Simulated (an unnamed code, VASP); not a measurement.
**One calculation of Al2O3, two programs**

INCAR

```
  PREC = Accurate
  ENCUT = 600
  EDIFF = 1E-7
  ISMEAR = -1
  SIGMA = 0.05
  LREAL = F
  LASPH = T
  NELM = 100
  ALGO = Normal
  ISIF = 3
  LWAVE = F
  LCHARG = F
  GGA = RE
  IBRION = 2
  NSW = 40
  EDIFFG = -0.01
```

File KPOINTS:

```
Automatic mesh
0
Gamma
  5 5 5
```

Contents of POSCAR:

```
Al2O3
1.0
    2.3988000139      1.3849478338      4.4627087000
   -2.3988000139      1.3849478338      4.4627087000
    0.0000000000     -2.7698956675      4.4627087000
Al O
4 6
Direct
    0.6931981500      0.6931981500      0.6931981500
    0.3068018500      0.3068018500      0.3068018500
    0.5000000000      0.5000000000      0.5000000000
    0.0000000000      0.0000000000      0.0000000000
    0.1079725200      0.3960377100      0.7203614700
    0.2796385300      0.8920274800      0.6039622900
    0.6039622900      0.2796385300      0.8920274800
    0.3960377100      0.7203614700      0.1079725200
    0.7203614700      0.1079725200      0.3960377100
    0.8920274800      0.6039622900      0.2796385300
```

File input.yaml:

```yaml
crystal:
  lattice:
    - [2.3988000139, 1.3849478338, 4.4627087]
    - [-2.3988000139, 1.3849478338, 4.4627087]
    - [0.0, -2.7698956675, 4.4627087]
  atoms:
    - { symbol: Al, position: [0.69319815, 0.69319815, 0.69319815] }
    - { symbol: Al, position: [0.30680185, 0.30680185, 0.30680185] }
    - { symbol: Al, position: [0.5, 0.5, 0.5] }
    - { symbol: Al, position: [0.0, 0.0, 0.0] }
    - { symbol: O, position: [0.10797252, 0.39603771, 0.72036147] }
    - { symbol: O, position: [0.27963853, 0.89202748, 0.60396229] }
    - { symbol: O, position: [0.60396229, 0.27963853, 0.89202748] }
    - { symbol: O, position: [0.39603771, 0.72036147, 0.10797252] }
    - { symbol: O, position: [0.72036147, 0.10797252, 0.39603771] }
    - { symbol: O, position: [0.89202748, 0.60396229, 0.27963853] }
hamiltonian:
  xc: revpbe
  pseudopotentials: { kind: paw }
kpoints:
  mp_grid: { grid: [5, 5, 5] }
scf:
  occupations: { method: fermi_dirac, width: 0.05 }
output:
  forces: true
  stress: true
  eigenvalues: true
relax:
  f_tol: 0.01
  max_steps: 40
  cell: { stress_tol: 0.05 }
```

Measurements of this composition are mostly on another form, of space group No. 167.

Alike in both runs: task relaxation of cell and atoms; functional revPBE; k mesh 5 × 5 × 5; occupations fermi-dirac, width 0.05 eV; no spin polarisation.

|  | VASP | unnamed code |
| --- | --- | --- |
| version | VASP 6.6.1 | unnamed code |
| potentials or method | VASP PAW PBE potentials, release 64 (Al, O) | unnamed-code PAW |
| plane-wave cutoff (eV) | 600 | 420 |
| valence electrons in the cell | 48 | 48 |

```tsv
	VASP	unnamed code	unnamed code less VASP
gap on the k mesh at the Fermi level, each at its own relaxed structure (eV)	5.60	5.56	-0.031
relaxed volume (Å³/atom)	9.35	9.38	+0.033
relaxed cell length with the largest relative difference (Å)	5.349	5.357	+0.0082
energy change over the relaxation (meV/atom)	-15	-17	-2.2
```

Caveats: the PAW data sets were made with another functional, which shifts forces and pressure a little (VASP); an odd mesh through Γ misses points on the zone boundary, where band edges often lie (VASP); odd divisions of the mesh miss points on the zone boundary, where band edges often lie, so the gap on the mesh can be too wide (unnamed code); the plane-wave basis is chosen anew once the cell has moved, so the energies of steps on either side of that aren't comparable (unnamed code); the pressure holds a Pulay correction of +0.7 GPa for the finite cutoff (unnamed code); the PAW data sets come from PBE, with cores solved anew for the run's functional, which leaves a small shift of forces and pressure (unnamed code). revPBE gaps usually lie below the measured ones, often by a third to a half.

Run times:

- unnamed code: 15 s of wall time on 4 threads of an Arm Neoverse V2, started by `dft run input.yaml --threads 4 --pin off --max-ram 11264MiB --backend cpu --events-out ev --progress --plain --runs-dir out`.

Each time is that of a single run on a shared host, so it is rough. The unnamed code's time covers its whole relaxation, of 11 steps. The unnamed code was a development build. These times show the scale of the cost.
